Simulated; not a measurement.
Computed with DFT PBE, scalar-relativistic, plane waves, PAW, and for the lanthanide a 4f-in-core norm-conserving potential. Settings: cutoff 690 eV, Γ-centred meshes spaced at most about 0.3 Å⁻¹, and about 0.25 Å⁻¹ or finer for metals (2π included), Gaussian smearing. No spin polarisation.

All energies are static (0 K, no zero-point motion).

Two relaxed structures of TmB₄:

1.

```yaml
crystal:
  lattice:
    - [-1.66535, 1.66535, 3.95735]
    - [1.66535, -1.66535, 3.95735]
    - [1.66535, 1.66535, -3.95735]
  atoms:
    - { symbol: Tm, position: [0.00000, 0.00000, 0.00000] }
    - { symbol: B, position: [0.63345, 0.63345, 0.00000] }
    - { symbol: B, position: [0.36655, 0.36655, 0.00000] }
    - { symbol: B, position: [0.25000, 0.75000, 0.50000] }
    - { symbol: B, position: [0.75000, 0.25000, 0.50000] }
```

2.

```yaml
crystal:
  lattice:
    - [1.61024, -2.75119, 0.00000]
    - [1.61024, 2.75119, 0.00000]
    - [-0.69330, 0.00000, 5.34730]
  atoms:
    - { symbol: Tm, position: [0.00000, 0.00000, 0.00000] }
    - { symbol: B, position: [0.56553, 0.22537, 0.64606] }
    - { symbol: B, position: [0.22537, 0.56553, 0.64606] }
    - { symbol: B, position: [0.43447, 0.77463, 0.35394] }
    - { symbol: B, position: [0.77463, 0.43447, 0.35394] }
```

Question: Which would you expect to be lower, and how large is the difference?

Answer: Cell 2 is lower, by 214 meV/atom. Cell 1 has space group I4/mmm (No. 139), 8.8 Å³/atom and no gap on its mesh; cell 2 has space group C2/m (No. 12), 9.5 Å³/atom and no gap. Counting B atoms around Tm (those within 1.25 times the shortest such distance or 1.15 times the sum of covalent radii, 1.27 where that leaves under three; a plus sign parts nearer from farther groups), cell 1 has Tm 16+2 and cell 2 has Tm 12. Cell 1 and cell 2 both hold B–B nets. The lower one is the more open, so pressure narrows the difference. Origin: cell 1, invented; cell 2, invented, then shaken at random and relaxed again. The lowest form computed isn't among them: it has space group P4/mbm (No. 127), 9.9 Å³/atom, is reached from a Materials Project cell and lies 268 meV/atom below the best shown.

Cells relaxed within their symmetry can be saddle points. Some types were kept out of the candidates beforehand, so the set may lack a known form.

The lanthanide is trivalent by construction, without f bands, f moments or other valences.
